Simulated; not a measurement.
## One structure, 4 elements: BeTe, MgTe, SrTe, BaTe

Plane-wave DFT with scalar-relativistic PAW potentials, cutoff 420 eV, Γ-centred meshes chosen by cell and gap, Gaussian smearing with energies taken to zero width. Every cell was relaxed (cell and atoms) in a run of its own, within the symmetry of its start. Functional: PBE.

All members share space group F-43m and the same sites; only the element on one set of sites changes (Be, Mg, Sr, Ba). Members needn't be the stable form of their composition. Energies over the elements, where given, are against the elements' standard states in the same functional (H₂, N₂, O₂ and halogens uncorrected, Hg as a solid). The first member:

Space group F-43m (No. 216). a = 5.663 Å, b = 5.663 Å, c = 5.663 Å, α = 90.00°, β = 90.00°, γ = 90.00°
| atom | site | symmetry | x | y | z |
| --- | --- | --- | --- | --- | --- |
| Be | 4a | -43m | 0.0000 | 0.0000 | 0.0000 |
| Te | 4c | -43m | 0.2500 | 0.2500 | 0.2500 |

```csv
compound,V (Å³/atom),a (Å),gap on mesh (eV),energy over elements (eV/atom)
BeTe,22.70,5.663,2.03,-0.361
SrTe,51.99,7.464,2.75,-1.476
BaTe,59.96,7.828,2.57,-1.549
```

Task: Predict the member with Mg.

Result: V (Å³/atom) 34.48, a (Å) 6.509, gap on mesh (eV) 2.33, energy over elements (eV/atom) -0.882. Interpolating linearly in period between Be and Sr would give 32.46 Å³/atom (5.8 % too small) and a gap of 2.27 eV, with -0.733 eV/atom over the elements. Over the whole series the volume grows at each step down the group; the gap has no steady trend; binding against the elements strengthens.

Spin-orbit coupling is left out, which matters for the bands of heavy elements.

Run times: 9 timed runs behind this needed 1.2 to 11 s of wall time each (median 5.3 s), on 1 to 4 threads of various Arm Neoverse and Intel Xeon processors (where recorded). Launch command of the longest: `dft run input.yaml --threads 1 --pin off --max-ram 2560MiB --backend cpu --events-out ev --progress --plain --runs-dir out`. Some hosts were shared with other jobs. The program was a development build.
